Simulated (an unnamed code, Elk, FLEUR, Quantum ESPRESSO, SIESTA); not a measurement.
# MgS: programs and potentials compared

```xyz
2
Lattice="0.0000 2.8331 2.8331 2.8331 0.0000 2.8331 2.8331 2.8331 0.0000" Properties=species:S:1:pos:R:3 pbc="T T T"
S     1.4166    1.4166    1.4166
Mg    0.0000    0.0000    0.0000
```

The cell comes from a database or a generator and needn't be the stable form of this composition.

Alike in all runs: task band structure; functional LDA; k mesh 8 × 8 × 8; occupations fermi-dirac, width 0.05 eV; no spin polarisation; no spin-orbit coupling. LDA stands for any of its common fits. Pressure is positive in compression and, in plane waves, holds the error of the finite cutoff. Gaps are the smaller of the mesh's and the band path's.

```tsv
program and potentials	plane-wave cutoff (eV)	notes	band gap (eV)	pressure (GPa)
Elk, all-electron APW+lo	-	-	3.17	-
Quantum ESPRESSO, GBRV 1.5 LDA	612	-	3.17	-2.24
SIESTA, files PseudoDojo sr-lda-0.4.1-standard, DZP (energy shift 0.003 Ry; two zetas on semicore shells)	-	atomic basis	3.19	-0.34
unnamed code, all-electron LAPW, scalar-relativistic	-	-	3.17	-2.17
FLEUR, all-electron, FLAPW	-	-	3.18	-
```

The band gap spans 3.17 (Quantum ESPRESSO, GBRV 1.5 LDA) to 3.19 eV (SIESTA, files PseudoDojo sr-lda-0.4.1-standard, DZP (energy shift 0.003 Ry; two zetas on semicore shells)), with all-electron results at 3.17 to 3.18. The pressure spans -2.24 (Quantum ESPRESSO, GBRV 1.5 LDA) to -0.34 GPa (SIESTA, files PseudoDojo sr-lda-0.4.1-standard, DZP (energy shift 0.003 Ry; two zetas on semicore shells)), with all-electron results at -2.17. Rows in atomic bases carry the error of their basis and grid, which can be large.

The functional is the same throughout but for its coding, so the spread measures potentials, basis and numerics; runs on potential files found faulty are left out.

Wall time with 2 atoms in the input: LDA band structure in the unnamed code, 8.3 s on one thread. The hosts were shared, so the times are rough. The unnamed code was a development build. Quantum ESPRESSO was version 7.5.
